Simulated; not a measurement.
**Donors, acceptors and traps in Li₂O (Fm-3m)**

Plane-wave DFT, PBE, scalar-relativistic PAW potentials, cutoff 420 eV, no spin-orbit coupling; collinear spin where a cell may carry moments. Host Li₂O (Fm-3m), Kohn–Sham gap 4.98 eV. Supercells of the given numbers of host atoms, atoms relaxed at the host's cell, one site and start each; cells this small leave errors of tenths of an eV. Charged cells carry image-charge and alignment terms; levels count from the valence band top.

```csv
defect,host atoms,levels between neighbouring charges (eV)
Ag on a Li site (c),48,"(+1/0) under the valence top, (0/-1) 4.35"
Na on a Li site (c),48,"(+1/0) under the valence top, (0/-1) over the conduction bottom"
O vacancy (site a),48,"(+2/+1) 1.13, (+1/0) 2.51"
```

Which charge does each defect take with the Fermi level 0.1 eV inside either band edge, and what does it do to the carriers?

A charge q is lowest where E(q) + qE_F is least, so a level marks the Fermi energy at which two charges cost the same; where a level to a lower charge lies under the one before it, the charge between is skipped.
- Ag on a Li site (c): 0 near the valence top, -1 near the conduction bottom; deep acceptor (the potential alignment is flagged as doubtful, which leaves tenths of an eV).
- Na on a Li site (c): 0 near the valence top, 0 near the conduction bottom; neutral across this gap.
- O vacancy (site a): +2 near the valence top, 0 near the conduction bottom; deep donor (the potential alignment is flagged as doubtful, which leaves tenths of an eV).

Only the charges computed compete, so others of either sign may be missing and a defect may be amphoteric. A level outside the gap means that the carrier costs less in a host band than on the defect. Shallow levels can't be resolved in cells this small, and a functional that widens the gap moves the band edges away from deep levels, so a level near an edge here may be deep in the real crystal. Semilocal functionals also spread out holes that halides and oxides trap on one or two anions, so an impurity found neutral here can still trap a hole.

Cost: about 27 core-minutes for the runs cited, on Arm Neoverse V1 (shared hosts).